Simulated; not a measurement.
**Which way does KBr + TlF ⇌ KF + TlBr run?**

Plane-wave DFT with scalar-relativistic PAW potentials, cutoff 420 eV, Γ-centred meshes chosen by cell and gap, Gaussian smearing with energies taken to zero width. Every cell was relaxed (cell and atoms) in a run of its own, within the symmetry of its start. Functional: PBEsol.

Total energies hold large constants for each element; a whole number of eV per atom of each element is taken off below, which cancels in a balanced reaction.

| compound | lowest structure computed | structures tried | V (Å³/atom) | gap on mesh (eV) | E (eV per formula unit, common shift removed) |
| --- | --- | --- | --- | --- | --- |
| KBr | Fm-3m | 2 | 35.12 | 4.34 | -3.9842 |
| TlF | P4/nmm | 2 | 20.83 | 2.97 | -2.6329 |
| KF | Fm-3m | 1 | 18.70 | 6.15 | -5.1057 |
| TlBr | Cmcm | 3 | 32.08 | 2.06 | -1.7076 |

Problem. Work out the reaction energy at 0 K.

Solution. ΔE = E(KF) + E(TlBr) − E(KBr) − E(TlF) = -0.196 eV, or -19 kJ per mole of reaction (-49 meV/atom). The right side is lower: K takes F and Tl takes Br. Pauling's electronegativities (K 0.82, Tl 1.62; Br 2.96, F 3.98) would pair K with F, the most ionic bond; the result follows that. All four are computed as solids; where they are solids at ordinary conditions entropy changes little. A lower structure that wasn't tried would shift the value, and mixed crystals may lie lower than either side. This functional puts TlBr lowest in Cmcm, which isn't its usual phase at room temperature.

Spin-orbit coupling is left out, which matters for the bands of heavy elements. For Tl, Pb and Bi spin-orbit coupling shifts energies too.

Timing: 4 timed runs behind this (PBEsol cell relaxation; inputs of 2 to 4 atoms) took 1.4 s to 1.7 min of wall time each, on 1 to 4 threads of Arm Neoverse N1 or Arm Neoverse V2 (where recorded). Some hosts were shared, so the times are rough. The program was a development build.
